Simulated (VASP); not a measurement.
# RbBr (Fm-3m) in VASP: further runs, part 2 of 2

VASP 6.6.1.

## Step 4: Equation of state, PBE, 39.44 Å³/atom (volume scaled by 0.98)

INCAR

```
PREC = Accurate
ENCUT = 520
EDIFF = 1E-7
ISMEAR = -1
SIGMA = 0.05
LREAL = F
LASPH = T
NELM = 80
ALGO = Normal
ISIF = 2
LWAVE = F
LCHARG = F
GGA = PE
NBANDS = 15
```

KPOINTS

```
regular mesh
0
Gamma
  7 7 7
```

POSCAR

```
RbBr
1.0
    0.0000000000      3.4039993070      3.4039993070
    3.4039993070      0.0000000000      3.4039993070
    3.4039993070      3.4039993070      0.0000000000
Rb Br
1 1
Direct
    0.0000000000      0.0000000000      0.0000000000
    0.5000000000      0.5000000000      0.5000000000
```

Command:

```
> cat potpaw_PBE.64/Rb_sv/POTCAR potpaw_PBE.64/Br/POTCAR > POTCAR
> mpirun -np 1 vasp_std > vasp.out
```

Wall time 15 s (1 thread of Intel Xeon Platinum 8559C (Emerald Rapids), shared host); peak memory 0.21 GiB.

The run converged. Its results:

```yaml
Free_energy: -6.0852 eV
Pressure: 1.4 GPa
Band_gap_on_the_k_mesh: 4.41 eV, direct
```

Caveat: an odd mesh through Γ misses points on the zone boundary, where band edges often lie.

## Step 5: Equation of state, PBE, 41.05 Å³/atom (volume scaled by 1.02)

INCAR

```
SYSTEM = RbBr
  ALGO = Normal
  EDIFF = 1E-7
  ENCUT = 520
  GGA = PE
  ISIF = 2
  ISMEAR = -1
  LASPH = .True.
  LCHARG = .False.
  LREAL = .False.
  LWAVE = .False.
  NBANDS = 15
  NELM = 80
  PREC = Accurate
  SIGMA = 0.05
```

KPOINTS

```
k-points
0
Gamma
  7 7 7
  0 0 0
```

POSCAR

```
RbBr
1.0
    0.0000000000      3.4496960257      3.4496960257
    3.4496960257      0.0000000000      3.4496960257
    3.4496960257      3.4496960257      0.0000000000
Rb Br
1 1
Direct
    0.0000000000      0.0000000000      0.0000000000
    0.5000000000      0.5000000000      0.5000000000
```

Command:

```
> cat potpaw_PBE.64/Rb_sv/POTCAR potpaw_PBE.64/Br/POTCAR > POTCAR
> mpirun -np 1 vasp_std > vasp.out
```

It took 16 s on 1 thread of Intel Xeon Platinum 8559C (Emerald Rapids), shared host; peak memory 0.21 GiB.

The run converged. Its results:

| Property | Result |
| --- | --- |
| Free energy | -6.1061 eV |
| Pressure | 0.7 GPa |
| Band gap on the k mesh | 4.31 eV, direct |

Caveat: an odd mesh through Γ misses points on the zone boundary, where band edges often lie.

## Step 6: Equation of state, PBE, 41.86 Å³/atom (volume scaled by 1.04)

INCAR

```
PREC = Accurate ; ENCUT = 520
EDIFF = 1E-7 ; ISMEAR = -1
SIGMA = 0.05 ; LREAL = False
LASPH = True ; NELM = 80
ALGO = Normal ; ISIF = 2
LWAVE = False ; LCHARG = False
GGA = PE ; NBANDS = 15
```

KPOINTS

```
Automatic mesh
0
Gamma
  7 7 7
```

POSCAR

```
RbBr
1.0
    0.0000000000      3.4720972769      3.4720972769
    3.4720972769      0.0000000000      3.4720972769
    3.4720972769      3.4720972769      0.0000000000
Rb Br
1 1
Direct
    0.0000000000      0.0000000000      0.0000000000
    0.5000000000      0.5000000000      0.5000000000
```

Potentials or basis: VASP PAW PBE potentials, release 64 (Rb_sv, Br).

Command:

```
> cat potpaw_PBE.64/Rb_sv/POTCAR potpaw_PBE.64/Br/POTCAR > POTCAR
> mpirun -np 1 vasp_std > vasp.out
```

It took 23 s on 1 thread of Intel Xeon Platinum 8559C (Emerald Rapids), shared host; peak memory 0.24 GiB.

It converged, with:

```yaml
Free_energy: -6.1118 eV
Pressure: 0.4 GPa
Band_gap_on_the_k_mesh: 4.26 eV, direct
```

Caveat: an odd mesh through Γ misses points on the zone boundary, where band edges often lie.

## Step 7: Equation of state, PBE, 42.66 Å³/atom (volume scaled by 1.06)

INCAR

```
SYSTEM = RbBr
PREC = Accurate
ENCUT = 520
EDIFF = 1E-7
ISMEAR = -1
SIGMA = 0.05
LREAL = .False.
LASPH = .True.
NELM = 60
ALGO = Normal
ISIF = 2
LWAVE = .False.
LCHARG = .False.
GGA = PE
NBANDS = 15
```

KPOINTS

```
Automatic mesh
0
Gamma
  7 7 7
  0 0 0
```

POSCAR

```
RbBr
1.0
    0.0000000000      3.4942131424      3.4942131424
    3.4942131424      0.0000000000      3.4942131424
    3.4942131424      3.4942131424      0.0000000000
Rb Br
1 1
Direct
    0.0000000000      0.0000000000      0.0000000000
    0.5000000000      0.5000000000      0.5000000000
```

Command:

```
> cat potpaw_PBE.64/Rb_sv/POTCAR potpaw_PBE.64/Br/POTCAR > POTCAR
> mpirun -np 1 vasp_std > vasp.out
```

Wall time 22 s (1 thread of Intel Xeon Platinum 8559C (Emerald Rapids), shared host); peak memory 0.24 GiB.

The run converged. Its results:

| Quantity | Value |
| --- | --- |
| Free energy | -6.1149 eV |
| Pressure | 0.2 GPa |
| Band gap on the k mesh | 4.22 eV, direct |

Caveat: an odd mesh through Γ misses points on the zone boundary, where band edges often lie.

## Step 8: Equation of state, PBE

Potentials or basis: VASP PAW PBE potentials, release 64 (Rb_sv, Br).

This step only gathers the single runs of the series.

What came out:

```
Equilibrium volume : 43.29 Å³/atom (rough: see the caveat)
Bulk modulus       : 11.8 GPa (rough)
```

Energy against volume, from the lowest point:
```csv
volume (Å³/atom),energy (meV/atom)
37.833,32.85
38.638,22.78
39.443,14.83
40.248,8.77
41.053,4.39
41.858,1.52
42.663,0.00
```

Caveat: the minimum lies near or beyond the end of the volumes run.

## Step 9: Equation of state, PBEsol, 37.83 Å³/atom (volume scaled by 0.94)

INCAR

```
SYSTEM = RbBr
ALGO = Normal
EDIFF = 1E-7
ENCUT = 520
GGA = PS
ISIF = 2
ISMEAR = -1
LASPH = .True.
LCHARG = .False.
LREAL = .False.
LWAVE = .False.
NBANDS = 15
NELM = 80
PREC = Accurate
SIGMA = 0.05
```

KPOINTS

```
k-points
0
Gamma
  7 7 7
  0 0 0
```

POSCAR

```
RbBr
1.0
    0.0000000000      3.3570415946      3.3570415946
    3.3570415946      0.0000000000      3.3570415946
    3.3570415946      3.3570415946      0.0000000000
Rb Br
1 1
Direct
    0.0000000000      0.0000000000      0.0000000000
    0.5000000000      0.5000000000      0.5000000000
```

Potentials or basis: VASP PAW PBE potentials, release 64 (Rb_sv, Br).

Command:

```
> cat potpaw_PBE.64/Rb_sv/POTCAR potpaw_PBE.64/Br/POTCAR > POTCAR
> mpirun -np 1 vasp_std > vasp.out
```

Wall time 11 s (1 thread of AMD EPYC 9R45 (Zen 5), shared host); peak memory 0.18 GiB.

Results (log left out):

```yaml
Free_energy: -6.3418 eV
Pressure: 1.0 GPa
Band_gap_on_the_k_mesh: 4.36 eV, direct
```

Caveat: the PAW data sets were made with another functional, which shifts forces and pressure a little.

## Step 10: Equation of state, PBEsol, 38.64 Å³/atom (volume scaled by 0.96)

INCAR is that of step 9.

KPOINTS is that of step 9.

POSCAR

```
RbBr
1.0
    0.0000000000      3.3806835115      3.3806835115
    3.3806835115      0.0000000000      3.3806835115
    3.3806835115      3.3806835115      0.0000000000
Rb Br
1 1
Direct
    0.0000000000      0.0000000000      0.0000000000
    0.5000000000      0.5000000000      0.5000000000
```

Command:

```
> cat potpaw_PBE.64/Rb_sv/POTCAR potpaw_PBE.64/Br/POTCAR > POTCAR
> mpirun -np 1 vasp_std > vasp.out
```

Wall time 11 s (1 thread of AMD EPYC 9R45 (Zen 5), shared host); peak memory 0.18 GiB.

Results (log left out):

| Quantity | Value |
| --- | --- |
| Free energy | -6.3497 eV |
| Pressure | 0.6 GPa |
| Band gap on the k mesh | 4.31 eV, direct |

Caveat: the PAW data sets were made with another functional, which shifts forces and pressure a little.

## Step 11: Equation of state, PBEsol, 39.44 Å³/atom (volume scaled by 0.98)

INCAR is that of step 10.

KPOINTS is that of step 10.

POSCAR

```
RbBr
1.0
    0.0000000000      3.4039993070      3.4039993070
    3.4039993070      0.0000000000      3.4039993070
    3.4039993070      3.4039993070      0.0000000000
Rb Br
1 1
Direct
    0.0000000000      0.0000000000      0.0000000000
    0.5000000000      0.5000000000      0.5000000000
```

Command:

```
> cat potpaw_PBE.64/Rb_sv/POTCAR potpaw_PBE.64/Br/POTCAR > POTCAR
> mpirun -np 1 vasp_std > vasp.out
```

It took 11 s on 1 thread of AMD EPYC 9R45 (Zen 5), shared host; peak memory 0.18 GiB.

Results (log left out):

| Property | Result |
| --- | --- |
| Free energy | -6.3541 eV |
| Pressure | 0.3 GPa |
| Band gap on the k mesh | 4.26 eV, direct |

Caveat: the PAW data sets were made with another functional, which shifts forces and pressure a little.

## Step 12: Equation of state, PBEsol, 41.05 Å³/atom (volume scaled by 1.02)

INCAR is that of step 11.

KPOINTS is that of step 11.

POSCAR

```
RbBr
1.0
    0.0000000000      3.4496960257      3.4496960257
    3.4496960257      0.0000000000      3.4496960257
    3.4496960257      3.4496960257      0.0000000000
Rb Br
1 1
Direct
    0.0000000000      0.0000000000      0.0000000000
    0.5000000000      0.5000000000      0.5000000000
```

Potentials or basis: VASP PAW PBE potentials, release 64 (Rb_sv, Br).

Command:

```
> cat potpaw_PBE.64/Rb_sv/POTCAR potpaw_PBE.64/Br/POTCAR > POTCAR
> mpirun -np 1 vasp_std > vasp.out
```

Run time: 11 s. Hardware: 1 thread of AMD EPYC 9R45 (Zen 5), shared host; peak memory 0.18 GiB.

Results (log left out):

| Item | Value |
| --- | --- |
| Free energy | -6.3539 eV |
| Pressure | -0.3 GPa |
| Band gap on the k mesh | 4.17 eV, direct |

Caveat: the PAW data sets were made with another functional, which shifts forces and pressure a little; an odd mesh through Γ misses points on the zone boundary, where band edges often lie.

## Step 13: Equation of state, PBEsol, 41.86 Å³/atom (volume scaled by 1.04)

INCAR is that of step 12.

KPOINTS is that of step 12.

POSCAR

```
RbBr
1.0
    0.0000000000      3.4720972769      3.4720972769
    3.4720972769      0.0000000000      3.4720972769
    3.4720972769      3.4720972769      0.0000000000
Rb Br
1 1
Direct
    0.0000000000      0.0000000000      0.0000000000
    0.5000000000      0.5000000000      0.5000000000
```

Command:

```
> cat potpaw_PBE.64/Rb_sv/POTCAR potpaw_PBE.64/Br/POTCAR > POTCAR
> mpirun -np 1 vasp_std > vasp.out
```

Run time: 14 s. Hardware: 1 thread of AMD EPYC 9R45 (Zen 5), shared host; peak memory 0.21 GiB.

Results (log left out):

```yaml
Free_energy: -6.3499 eV
Pressure: -0.5 GPa
Band_gap_on_the_k_mesh: 4.13 eV, direct
```

Caveat: the PAW data sets were made with another functional, which shifts forces and pressure a little; an odd mesh through Γ misses points on the zone boundary, where band edges often lie.

## Step 14: Equation of state, PBEsol, 42.66 Å³/atom (volume scaled by 1.06)

INCAR is that of step 13.

KPOINTS is that of step 13.

POSCAR

```
RbBr
1.0
    0.0000000000      3.4942131424      3.4942131424
    3.4942131424      0.0000000000      3.4942131424
    3.4942131424      3.4942131424      0.0000000000
Rb Br
1 1
Direct
    0.0000000000      0.0000000000      0.0000000000
    0.5000000000      0.5000000000      0.5000000000
```

Command:

```
> cat potpaw_PBE.64/Rb_sv/POTCAR potpaw_PBE.64/Br/POTCAR > POTCAR
> mpirun -np 1 vasp_std > vasp.out
```

It took 14 s on 1 thread of AMD EPYC 9R45 (Zen 5), shared host; peak memory 0.21 GiB.

The run converged. Its results:

```
Free energy            : -6.3438 eV
Pressure               : -0.7 GPa
Band gap on the k mesh : 4.09 eV, direct
```

Caveat: the PAW data sets were made with another functional, which shifts forces and pressure a little; an odd mesh through Γ misses points on the zone boundary, where band edges often lie.

## Step 15: Equation of state, PBEsol

Potentials or basis: VASP PAW PBE potentials, release 64 (Rb_sv, Br).

This step only gathers the single runs of the series.

What came out:

| Item | Value |
| --- | --- |
| Equilibrium volume | 40.20 Å³/atom |
| Bulk modulus | 13.9 GPa |
| Pressure derivative of the bulk modulus | 5.2 |

Energy against volume, from the lowest point:
```
volume (Å³/atom)  energy (meV/atom)
          37.833               6.82
          38.638               2.84
          39.443               0.63
          40.248               0.00
          41.053               0.75
          41.858               2.73
          42.663               5.78
```

Caveat: the PAW data sets were made with another functional, which shifts forces and pressure a little.
